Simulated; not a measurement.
Fe:

```
Fe
1.0
     0.02466    1.74032    1.76881
     1.76939    0.00758    1.78590
     1.79126    1.77927   -0.01429
Fe
1
Cartesian
  0.0000 0.0000 0.0000
```

This isn't the form of Fe at room conditions, which is bcc.

The cell isn't the ideal one: cell sheared at random, sigma 0.01, atoms nudged by 0.01 Å.

Base run:

| Quantity | Value |
| --- | --- |
| Program | unnamed code |
| Functional | PBE |
| Potentials or basis | built-in PAW |
| Cutoff | 420 eV (not typed: the program's choice for these potentials) |
| k mesh | 13 × 13 × 13 |
| Occupations | fermi-dirac, width 0.05 eV |
| Spin | no spin polarisation |

Its results: band gap on the k mesh none (metal or under the smearing width); pressure -18.1 GPa.

The run is repeated on the same cell with these changes: spin from no spin polarisation to collinear spin, random start. What comes out?

Band gap on the k mesh none (metal or under the smearing width); pressure -9.5 GPa; net moment -1.15 μB per cell; site moments Fe -1.17 μB.

Timing: of two timed runs behind this (PBE single point), the shorter took 2.4 s of wall time and the longer 26 s, on 2 threads of AMD EPYC 9B45 (Zen 5). The hosts were shared, so the times are rough. The program was a development build.
